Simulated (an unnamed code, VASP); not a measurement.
**Mg3Sb in VASP and in the unnamed code**

File INCAR:

```
SYSTEM = Mg3Sb
PREC = Accurate ; ENCUT = 520
EDIFF = 1E-7 ; ISMEAR = -1
SIGMA = 0.05 ; LREAL = .False.
LASPH = .True. ; NELM = 60
ALGO = Normal ; ISIF = 2
LWAVE = .False. ; LCHARG = .False.
GGA = PE ; NBANDS = 14
```

Contents of KPOINTS:

```
regular mesh
0
Gamma
  6 6 6
  0 0 0
```

POSCAR

```
Mg3Sb
1.0
    0.0000000000      3.6988595752      3.6988595752
    3.6988595752      0.0000000000      3.6988595752
    3.6988595752      3.6988595752      0.0000000000
Sb Mg
1 3
Direct
    0.5000000000      0.5000000000      0.5000000000
    0.7500000000      0.7500000000      0.7500000000
    0.2500000000      0.2500000000      0.2500000000
    0.0000000000      0.0000000000      0.0000000000
```

input.yaml

```yaml
crystal:
  lattice:
    - [0.0, 3.6988595752, 3.6988595752]
    - [3.6988595752, 0.0, 3.6988595752]
    - [3.6988595752, 3.6988595752, 0.0]
  atoms:
    - { symbol: Sb, position: [0.5, 0.5, 0.5] }
    - { symbol: Mg, position: [0.75, 0.75, 0.75] }
    - { symbol: Mg, position: [0.25, 0.25, 0.25] }
    - { symbol: Mg, position: [0.0, 0.0, 0.0] }
hamiltonian:
  xc: pbe
  pseudopotentials: { kind: paw }
kpoints:
  mp_grid: { grid: [6, 6, 6] }
scf:
  occupations: { method: fermi_dirac, width: 0.05 }
output:
  forces: true
  stress: true
  eigenvalues: true
  write_density: true
  write_potential: true
  elf: true
  volumetric_format: npy
```

Change from the starting cell: volume scaled by 1.04.

Alike in both runs: task single point; functional PBE; k mesh 6 × 6 × 6; occupations fermi-dirac, width 0.05 eV; no spin polarisation.

|  | VASP | unnamed code |
| --- | --- | --- |
| version | VASP 6.6.1 | unnamed code |
| potentials or method | VASP PAW PBE potentials, release 64 (Sb, Mg) | unnamed-code PAW |
| plane-wave cutoff (eV) | 520 | 420 |
| valence electrons in the cell | 11 | 45 |

|  | VASP | unnamed code | unnamed code less VASP |
| --- | --- | --- | --- |
| gap on the k mesh at the Fermi level (eV) | none | none | - |
| pressure (GPa) | -1.6 | -1.5 | +0.06 |

A gap of «none» marks a metal or a gap that the smearing closes. The two sets of potentials don't hold the same shells in valence.

Spin-orbit coupling is left out, which matters for the levels of Sb.

Cost of the runs:

|  | VASP | unnamed code |
| --- | --- | --- |
| wall time | not given | 1.6 s |
| run on | 1 core | 2 threads |
| processor | Intel Xeon 6975P-C (Granite Rapids) | Arm Neoverse V1 |
| launch command | `mpirun -np 1 vasp_std > vasp.out` | `dft run input.yaml --threads 2 --pin off --max-ram 5120MiB --backend cpu --events-out ev --progress --plain --runs-dir out` |

Each run was timed once on a host shared with other jobs, which can slow it. A time includes anything else that the run computed. The unnamed code was a development build. These times show the scale of the cost.
